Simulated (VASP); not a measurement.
# SnSe in VASP: settings compared, part 2 of 3

VASP 6.6.1. The steps go on from the part before.

**4. Relaxation of cell and atoms, PBEsol**

Input file INCAR:

```
PREC     = Accurate       # precision mode
ENCUT    = 600            # plane-wave cutoff, eV
EDIFF    = 1E-7           # SCF threshold, eV
ISMEAR   = 0              # smearing method
SIGMA    = 0.02           # smearing width, eV
LREAL    = F              # projectors in reciprocal space
LASPH    = T              # aspherical terms in the spheres
NELM     = 80             # most SCF steps
ALGO     = Normal         # electronic algorithm
ISIF     = 3              # what is computed and relaxed
LWAVE    = F              # write WAVECAR
LCHARG   = F              # write CHGCAR
GGA      = PS             # functional
IBRION   = 2              # ionic algorithm
NSW      = 90             # ionic steps
EDIFFG   = -0.005         # ionic threshold
```

Input file KPOINTS:

```
Automatic mesh
0
Gamma
  2 2 1
```

Input file POSCAR:

```
SnSe
1.0
    4.2853274200      0.0000000000      0.0000000000
    0.0000000000      4.2853274200      0.0000000000
    0.0000000000      0.0000000000     10.9906921300
Sn Se
2 2
Direct
    0.5000000000      0.0000000000      0.3722291100
    0.0000000000      0.5000000000      0.6277708900
    0.5000000000      0.0000000000      0.6160394900
    0.0000000000      0.5000000000      0.3839605100
```

The run is started by

```console
$ cat potpaw_PBE.64/Sn_d/POTCAR potpaw_PBE.64/Se/POTCAR > POTCAR
$ mpirun -np 1 vasp_std > vasp.out
```

It took 21 min on 1 thread of Intel Xeon Platinum 8259CL at 2.50GHz (Skylake/Cascade Lake), shared host; peak memory 0.34 GiB.

It converged, with:

```yaml
Free_energy: -17.2554 eV
Relaxed_volume: 51.57 Å³/atom
Relaxed_cell: a = 4.117 Å, b = 4.117 Å, c = 12.173 Å, α = 90.00°, β = 90.00°, γ = 90.00°
Space_group_after_relaxing_to_0.05_Å: P4/nmm (No. 129)
Energy_gained_by_relaxing: 107.4 meV/atom
Ionic_steps: 59
Band_gap_on_the_k_mesh: 2.41 eV, indirect (least direct gap 2.63 eV)
```

Step by step:
| step | energy change (eV) | largest force (eV/Å) | pressure (GPa) | volume (Å³) |
| --- | --- | --- | --- | --- |
| 1 | 0.0000 | 1.0940 | -0.64 | 201.83 |
| 3 | -0.1630 | 0.2260 | 0.42 | 198.01 |
| 5 | -0.1748 | 0.1848 | -0.01 | 201.42 |
| 7 | -0.1831 | 0.1572 | -0.18 | 202.54 |
| 9 | -0.2504 | 0.1738 | -0.32 | 199.96 |
| 11 | 0.0477 | 1.3955 | -2.12 | 189.81 |
| 13 | -0.3396 | 0.1090 | -0.96 | 195.53 |
| 15 | -0.3717 | 0.1983 | -0.91 | 191.27 |
| 17 | -0.3825 | 0.3165 | -0.86 | 187.80 |
| 19 | -0.4186 | 0.0832 | -0.26 | 183.24 |
| 21 | -0.4221 | 0.0248 | 0.02 | 181.45 |
| 23 | -0.4223 | 0.0281 | 0.01 | 181.42 |
| 25 | -0.4224 | 0.0545 | -0.05 | 181.63 |
| 27 | -0.4229 | 0.0397 | -0.03 | 181.53 |
| 29 | -0.4229 | 0.0395 | -0.03 | 181.50 |
| 31 | -0.4230 | 0.0132 | 0.03 | 181.37 |
| 33 | -0.4231 | 0.0172 | -0.02 | 181.94 |
| 35 | -0.4233 | 0.0173 | -0.01 | 182.15 |
| 37 | -0.4237 | 0.0329 | -0.01 | 183.07 |
| 39 | -0.4239 | 0.0770 | 0.00 | 184.36 |
| 41 | -0.4241 | 0.0734 | 0.02 | 184.93 |
| 43 | -0.4245 | 0.0563 | 0.10 | 187.21 |
| 45 | -0.4254 | 0.0363 | -0.04 | 190.60 |
| 47 | -0.4258 | 0.0324 | -0.06 | 191.78 |
| 49 | -0.4284 | 0.0084 | -0.03 | 197.59 |
| 51 | -0.4291 | 0.0466 | -0.03 | 207.50 |
| 53 | -0.4294 | 0.0321 | 0.01 | 206.56 |
| 55 | -0.4295 | 0.0458 | 0.01 | 206.02 |
| 57 | -0.4297 | 0.0091 | 0.01 | 206.32 |
| 59 | -0.4297 | 0.0017 | 0.01 | 206.30 |

Final structure:
```xyz
4
Lattice="4.1168 0.0000 0.0000 0.0000 4.1168 0.0000 0.0000 0.0000 12.1727" Properties=species:S:1:pos:R:3 pbc="T T T"
Sn    2.0584    0.0000    4.3646
Sn    0.0000    2.0584    7.8080
Se    2.0584    0.0000    6.9612
Se    0.0000    2.0584    5.2115
```

Levels at points of the mesh, in eV from the valence-band top:
```csv
k point,band 18,band 19,band 20,band 21,band 22,band 23
"(0.00, 0.00, 0.00)",-0.50,-0.50,0.00,2.63,3.47,4.17
"(0.50, 0.00, 0.00)",-0.97,-0.51,-0.51,2.41,2.41,3.05
"(0.50, 0.50, 0.00)",-2.36,-1.28,-1.28,3.43,3.43,4.26
```

Caveat: the k mesh is coarse (spacing up to 0.73 Å⁻¹), so the values aren't converged; the PAW data sets were made with another functional, which shifts forces and pressure a little; spin-orbit coupling is left out, which moves the levels of the heavy elements.

**5. Single point, PBEsol**

Input file INCAR:

```
SYSTEM = SnSe
  ALGO = Normal
  EDIFF = 1E-7
  ENCUT = 520
  GGA = PS
  ISIF = 2
  ISMEAR = 0
  LASPH = .TRUE.
  LCHARG = .FALSE.
  LREAL = .FALSE.
  LWAVE = .FALSE.
  NBANDS = 28
  NELM = 80
  PREC = Accurate
  SIGMA = 0.02
```

Input file KPOINTS:

```
k-points
0
G
  6 6 4
  0 0 0
```

POSCAR is that of step 4.

Potentials or basis: VASP PAW PBE potentials, release 64 (Sn_d, Se).

The run is started by

```console
$ cat potpaw_PBE.64/Sn_d/POTCAR potpaw_PBE.64/Se/POTCAR > POTCAR
$ mpirun -np 1 vasp_std > vasp.out
```

OUTCAR:

```text
SYSTEM = SnSe
   EDIFF = 1E-7
   ENCUT = 520
   GGA = PS
   ISIF = 2
   ISMEAR = 0
   LASPH = .TRUE.
   LREAL = .FALSE.
   NELM = 80
   PREC = Accurate

 ion  position               nearest neighbor table
   1  0.500  0.000  0.372-   3 2.68   4 3.03   4 3.03   4 3.03   4 3.03
   2  0.000  0.500  0.628-   4 2.68   3 3.03   3 3.03   3 3.03   3 3.03
   3  0.500  0.000  0.616-   1 2.68   2 3.03   2 3.03   2 3.03   2 3.03
   4  0.000  0.500  0.384-   2 2.68   1 3.03   1 3.03   1 3.03   1 3.03

  LATTYP: Found a simple tetragonal cell.
 ALAT       =     4.2853274200
 C/A-ratio  =     2.5647263448

  Lattice vectors:

 A1 = (   4.2853274200,   0.0000000000,   0.0000000000)
 A2 = (   0.0000000000,   4.2853274200,   0.0000000000)
 A3 = (   0.0000000000,   0.0000000000,  10.9906921300)

Analysis of symmetry for initial positions (statically):
=====================================================================
 Subroutine PRICEL returns:
 Original cell was already a primitive cell.

 Routine SETGRP: Setting up the symmetry group for a
 simple tetragonal supercell.

 Subroutine GETGRP returns: Found 16 space group operations
 (whereof  8 operations were pure point group operations)
 out of a pool of 16 trial point group operations.

The static configuration has the point symmetry D_2d.
 The point group associated with its full space group is D_4h.

Analysis of symmetry for dynamics (positions and initial velocities):
=====================================================================
 Subroutine PRICEL returns:
 Original cell was already a primitive cell.

 Routine SETGRP: Setting up the symmetry group for a
 simple tetragonal supercell.

 Subroutine GETGRP returns: Found 16 space group operations
 (whereof  8 operations were pure point group operations)
 out of a pool of 16 trial point group operations.

The dynamic configuration has the point symmetry D_2d.
 The point group associated with its full space group is D_4h.

 Subroutine INISYM returns: Found 16 space group operations
 (whereof  8 operations are pure point group operations),
 and found     1 'primitive' translations

----------------------------------------------------------------------------------------

                                     Primitive cell

  volume of cell :     201.8334

  direct lattice vectors                    reciprocal lattice vectors
     4.285327420  0.000000000  0.000000000     0.233354398  0.000000000  0.000000000
     0.000000000  4.285327420  0.000000000     0.000000000  0.233354398  0.000000000
     0.000000000  0.000000000 10.990692130     0.000000000  0.000000000  0.090986081

  length of vectors
     4.285327420  4.285327420 10.990692130     0.233354398  0.233354398  0.090986081

  position of ions in fractional coordinates (direct lattice)
     0.500000000  0.000000000  0.372229110
     0.000000000  0.500000000  0.627770890
     0.500000000  0.000000000  0.616039490
     0.000000000  0.500000000  0.383960510

  ion indices of the primitive-cell ions
   primitive index   ion index
                 1           1
                 2           2
                 3           3
                 4           4

----------------------------------------------------------------------------------------

[... 26 lines left out ...]
  0.000000  0.000000  0.000000      1.000000
  0.166667  0.000000  0.000000      4.000000
  0.333333  0.000000  0.000000      4.000000
  0.500000  0.000000  0.000000      2.000000
  0.166667  0.166667  0.000000      4.000000
  0.333333  0.166667  0.000000      8.000000
[... 16 lines left out ...]
  0.333333  0.000000  0.500000      4.000000
  0.500000  0.000000  0.500000      2.000000
 [... further k-points ...]
   k-points           NKPTS =     30   k-points in BZ     NKDIM =     30   number of bands    NBANDS=     28
   number of dos      NEDOS =    301   number of ions     NIONS =      4
   total plane-waves  NPLWV =  86016
   dimension x,y,z NGX =    32 NGY =   32 NGZ =   84
   dimension x,y,z NGXF=    64 NGYF=   64 NGZF=  168
   ions per type =               2   2
   NGX,Y,Z   is equivalent  to a cutoff of  12.41, 12.41, 12.71 a.u.
   NGXF,Y,Z  is equivalent  to a cutoff of  24.83, 24.83, 25.41 a.u.
 SYSTEM =  SnSe
   PREC   = accura    normal or accurate (medium, high low for compatibility)
   ISTART =      0    job   : 0-new  1-cont  2-samecut
   ICHARG =      2    charge: 1-file 2-atom 10-const
   ISPIN  =      1    spin polarized calculation?
   LNONCOLLINEAR =      F non collinear calculations
   LSORBIT =      F    spin-orbit coupling
   LASPH  =      T    aspherical Exc in radial PAW
   ENCUT  =  520.0 eV  38.22 Ry    6.18 a.u.   7.97  7.97 20.44*2*pi/ulx,y,z
   NELM   =     80;   NELMIN=  2; NELMDL= -5     # of ELM steps
   EDIFF  = 0.1E-06   stopping-criterion for ELM
   LREAL  =      F    real-space projection
   EDIFFG = 0.1E-05   stopping-criterion for IOM
   NSW    =      0    number of steps for IOM
   IBRION =     -1    ionic relax: 0-MD 1-quasi-New 2-CG
   NFREE  =      0    steps in history (QN), initial steepest desc. (CG)
   ISIF   =      2    stress and relaxation
   ISYM   =      2    0-nonsym 1-usesym 2-fastsym
   POTIM  = 0.5000    time-step for ionic-motion
   TEBEG  =    0.0;   TEEND  =   0.0 temperature during run
   PSTRESS=    0.0 pullay stress
   NELECT =      40.0000    total number of electrons
   NUPDOWN=      -1.0000    fix difference up-down
   EMIN   =  10.00;   EMAX   =-10.00  energy-range for DOS
   EFERMI =   0.00;   METHOD = LEGACY
   ISMEAR =     0;   SIGMA  =   0.02  broadening in eV -4-tet -1-fermi 0-gaus
   EFERMI_NEDOS =   21; number of points for ismear=-14 and -15
   IALGO  =     38    algorithm
   IMIX   =      4    mixing-type and parameters
     AMIX     =   0.40;   BMIX     =  1.00
     AMIX_MAG =   1.60;   BMIX_MAG =  1.00
  volume/ion in A,a.u.               =      50.46       340.51
  Fermi-wavevector in a.u.,A,eV,Ry     =   0.954473  1.803693 12.395171  0.911019
  Thomas-Fermi vector in A             =   2.083223
   LORBIT       =      0    0 simple, 1 ext, 2 COOP (PROOUT), +10 PAW based schemes
   GGA     = PS    functional components
   LHFCALC =     F    Hartree Fock is set to
   AEXX    =    0.0000 exact exchange contribution
   IVDW    =     0    specifies the selected vdW correction
   LEPSILON=     F    determine dielectric tensor
   LRPA    =     F    only Hartree local field effects (RPA)
 non-spin polarized calculation
 Gauss-broadening in eV      SIGMA  =   0.02
  energy-cutoff  :      520.00
  volume of cell :      201.83
 maximum number of plane-waves:      5480
 NGX is ok and might be reduce to    32
   NGX = 15   NGY = 15   NGZ = 41

 number of electron      40.0000020 magnetization

 Free energy of the ion-electron system (eV)
  ---------------------------------------------------
  ext. energy  EPLUGINS =         0.00000000
  ---------------------------------------------------
  free energy    TOTEN  =       -17.57109911 eV

  energy without entropy =      -17.57109911  energy(sigma->0) =      -17.57109911

 E-fermi :   0.6729     XC(G=0):  -6.0847

 val. band max:        0.5079470131   @ k =   0.3333   0.0000   0.5000
 cond. band min:       1.9724949279   @ k =   0.3333   0.0000   0.5000
 fundamental gap:      1.4645479147
 Fermi energy:         0.6729058667

 k-point     1 :       0.0000    0.0000    0.0000
  band No.  band energies     occupation
      1     -20.4484      2.00000
      2     -20.4428      2.00000
      3     -20.4404      2.00000
      4     -20.4354      2.00000
      5     -20.4334      2.00000
      6     -20.4068      2.00000
[... 733 lines left out ...]
     27       6.8513      0.00000
     28       6.8513      0.00000

 [... further k-points ...]

------------------------ aborting loop because EDIFF is reached ----------------------------------------

  FORCE on cell =-STRESS in cart. coord.  units (eV):
  Direction    XX          YY          ZZ          XY          YZ          ZX
  --------------------------------------------------------------------------------------
  -------------------------------------------------------------------------------------
  Total       -1.2233325     -1.2233325     -0.0611210      0.0000000      0.0000000      0.0000000
  in kB       -9.7109571     -9.7109571     -0.4851856      0.0000000      0.0000000      0.0000000
  external PRESSURE =      -6.6357000 kB  Pullay stress =       0.0000000 kB

 VOLUME and BASIS-vectors are now :
 -----------------------------------------------------------------------------
  energy-cutoff  :      520.00
  volume of cell :      201.83
      direct lattice vectors                 reciprocal lattice vectors
     4.285327420  0.000000000  0.000000000     0.233354398  0.000000000  0.000000000
     0.000000000  4.285327420  0.000000000     0.000000000  0.233354398  0.000000000
     0.000000000  0.000000000 10.990692130     0.000000000  0.000000000  0.090986081

 POSITION                                       TOTAL-FORCE (eV/Angst)
 -----------------------------------------------------------------------------------
      2.14266      0.00000      4.09106        -0.000000      0.000000      0.094073
      0.00000      2.14266      6.89964         0.000000      0.000000     -0.094073
      2.14266      0.00000      6.77070        -0.000000      0.000000      0.091751
      0.00000      2.14266      4.21999        -0.000000     -0.000000     -0.091751
 -----------------------------------------------------------------------------------
    total drift:                                0.000000      0.000000      0.000000

  FREE ENERGIE OF THE ION-ELECTRON SYSTEM (eV)
  ---------------------------------------------------
  free  energy   TOTEN  =       -17.5710991091 eV

  energy  without entropy=      -17.5710991091  energy(sigma->0) =      -17.57109911
```

OSZICAR:

```text
N       E                     dE             d eps       ncg     rms          rms(c)
DAV:   1     0.342312094935E+03    0.34231E+03   -0.18707E+04  1764   0.146E+03
DAV:   2     0.289393008130E+02   -0.31337E+03   -0.30422E+03  1832   0.360E+02
DAV:   3    -0.159513504376E+02   -0.44891E+02   -0.44309E+02  2108   0.144E+02
DAV:   4    -0.180083134031E+02   -0.20570E+01   -0.20492E+01  1968   0.332E+01
DAV:   5    -0.180675584949E+02   -0.59245E-01   -0.59231E-01  2272   0.587E+00    0.447E+00
DAV:   6    -0.176127348026E+02    0.45482E+00   -0.10013E+00  2292   0.554E+00    0.274E+00
DAV:   7    -0.175831370762E+02    0.29598E-01   -0.28421E-01  2088   0.218E+00    0.112E+00
DAV:   8    -0.175717058084E+02    0.11431E-01   -0.32628E-02  2064   0.116E+00    0.241E-01
DAV:   9    -0.175681003867E+02    0.36054E-02   -0.63444E-03  1968   0.455E-01    0.125E-01
DAV:  10    -0.175677210868E+02    0.37930E-03   -0.35063E-03  1752   0.225E-01    0.522E-02
DAV:  11    -0.175690548642E+02   -0.13338E-02   -0.14313E-03  1992   0.134E-01    0.598E-02
DAV:  12    -0.175709463864E+02   -0.18915E-02   -0.69738E-04  1732   0.128E-01    0.206E-02
DAV:  13    -0.175710711272E+02   -0.12474E-03   -0.52460E-05  1764   0.418E-02    0.138E-02
DAV:  14    -0.175710989870E+02   -0.27860E-04   -0.36026E-05  1936   0.332E-02    0.429E-03
DAV:  15    -0.175710990123E+02   -0.25256E-07   -0.15744E-06  1876   0.668E-03    0.148E-03
DAV:  16    -0.175710991405E+02   -0.12822E-06   -0.37825E-07  1456   0.363E-03    0.110E-03
DAV:  17    -0.175710991091E+02    0.31399E-07   -0.86636E-08  1448   0.187E-03
   1 F= -.17571099E+02 E0= -.17571099E+02  d E =-.158061E-32
```

It took 2.3 min on 1 thread of Intel Xeon Platinum 8259CL at 2.50GHz (Skylake/Cascade Lake), shared host; peak memory 0.36 GiB.

Results:

```yaml
Free_energy: -17.5711 eV
Largest_force: 0.094 eV/Å
Band_gap_on_the_k_mesh: 1.46 eV, direct
```

Forces in eV/Å, atoms in the order of the input:
```
Sn   0.000  0.000  0.094
Sn   0.000  0.000 -0.094
Se   0.000  0.000  0.092
Se   0.000  0.000 -0.092
```

Caveat: the PAW data sets were made with another functional, which shifts forces and pressure a little; spin-orbit coupling is left out, which moves the levels of the heavy elements.

**6. Relaxation of cell and atoms, PBEsol**

Input file INCAR:

```
PREC     = Accurate       # precision mode
ENCUT    = 580            # plane-wave cutoff, eV
EDIFF    = 1E-7           # SCF threshold, eV
ISMEAR   = 0              # smearing method
SIGMA    = 0.02           # smearing width, eV
LREAL    = F              # projectors in reciprocal space
LASPH    = T              # aspherical terms in the spheres
NELM     = 80             # most SCF steps
ALGO     = Normal         # electronic algorithm
ISIF     = 3              # what is computed and relaxed
LWAVE    = F              # write WAVECAR
LCHARG   = F              # write CHGCAR
GGA      = PS             # functional
IBRION   = 2              # ionic algorithm
NSW      = 90             # ionic steps
EDIFFG   = -0.005         # ionic threshold
```

Input file KPOINTS:

```
Automatic mesh
0
Gamma
  6 6 4
```

POSCAR is that of step 5.

Potentials or basis: VASP PAW PBE potentials, release 64 (Sn, Se).

The run is started by

```console
$ cat potpaw_PBE.64/Sn/POTCAR potpaw_PBE.64/Se/POTCAR > POTCAR
$ mpirun -np 1 vasp_std > vasp.out
```

Run time: 12 min. Hardware: 1 thread of Intel Xeon Platinum 8259CL at 2.50GHz (Skylake/Cascade Lake), shared host; peak memory 0.42 GiB.

Results (log left out):

```yaml
Free_energy: -17.5998 eV
Relaxed_volume: 49.28 Å³/atom
Relaxed_cell: a = 4.230 Å, b = 4.230 Å, c = 11.019 Å, α = 90.00°, β = 90.00°, γ = 90.00°
Space_group_after_relaxing_to_0.05_Å: P4/nmm (No. 129)
Energy_gained_by_relaxing: 8.0 meV/atom
Ionic_steps: 12
Band_gap_on_the_k_mesh: 1.48 eV, indirect (least direct gap 1.53 eV)
```

Forces in eV/Å, atoms in the order of the input:
```
Sn   0.000  0.000 -0.001
Sn   0.000  0.000  0.001
Se   0.000  0.000  0.003
Se   0.000  0.000 -0.003
```

The path:
```tsv
step	energy change (eV)	largest force (eV/Å)	pressure (GPa)	volume (Å³)
1	0.0000	0.1071	-0.67	201.83
2	-0.0193	0.1416	0.21	195.69
3	-0.0195	0.1383	0.11	196.24
4	-0.0213	0.0917	-0.01	196.78
5	-0.0213	0.1054	-0.03	196.88
6	-0.0230	0.0983	-0.03	196.93
7	-0.0272	0.0749	-0.03	197.07
8	-0.0317	0.0219	-0.04	197.35
9	-0.0319	0.0083	-0.05	197.43
10	-0.0319	0.0093	-0.05	197.41
11	-0.0314	0.0392	0.16	196.17
12	-0.0319	0.0027	0.00	197.13
```

Final structure:
```yaml
crystal:
  lattice:
    - [4.22971, 0.00000, 0.00000]
    - [0.00000, 4.22971, 0.00000]
    - [0.00000, 0.00000, 11.01892]
  atoms:
    - { symbol: Sn, position: [0.50000, 0.00000, 0.37845] }
    - { symbol: Sn, position: [0.00000, 0.50000, 0.62155] }
    - { symbol: Se, position: [0.50000, 0.00000, 0.62320] }
    - { symbol: Se, position: [0.00000, 0.50000, 0.37680] }
```

Levels at points of the mesh, in eV from the valence-band top:
| k point | band 8 | band 9 | band 10 | band 11 | band 12 | band 13 |
| --- | --- | --- | --- | --- | --- | --- |
| (0.00, 0.00, 0.00) | -1.91 | -1.91 | -0.59 | 1.74 | 3.58 | 3.77 |
| (0.50, 0.00, 0.00) | -1.61 | -0.07 | -0.07 | 1.48 | 1.48 | 2.00 |
| (0.50, 0.50, 0.00) | -3.52 | -1.78 | -1.78 | 3.59 | 3.59 | 4.49 |
| (0.00, 0.00, 0.50) | -1.91 | -1.91 | -0.60 | 1.60 | 3.58 | 4.71 |
| (0.50, 0.00, 0.50) | -1.61 | -0.07 | -0.07 | 1.48 | 1.48 | 2.00 |
| (0.50, 0.50, 0.50) | -3.52 | -1.78 | -1.78 | 3.55 | 3.55 | 4.52 |

Caveat: the PAW data sets were made with another functional, which shifts forces and pressure a little; spin-orbit coupling is left out, which moves the levels of the heavy elements.

(Continued in part 3 of 3.)
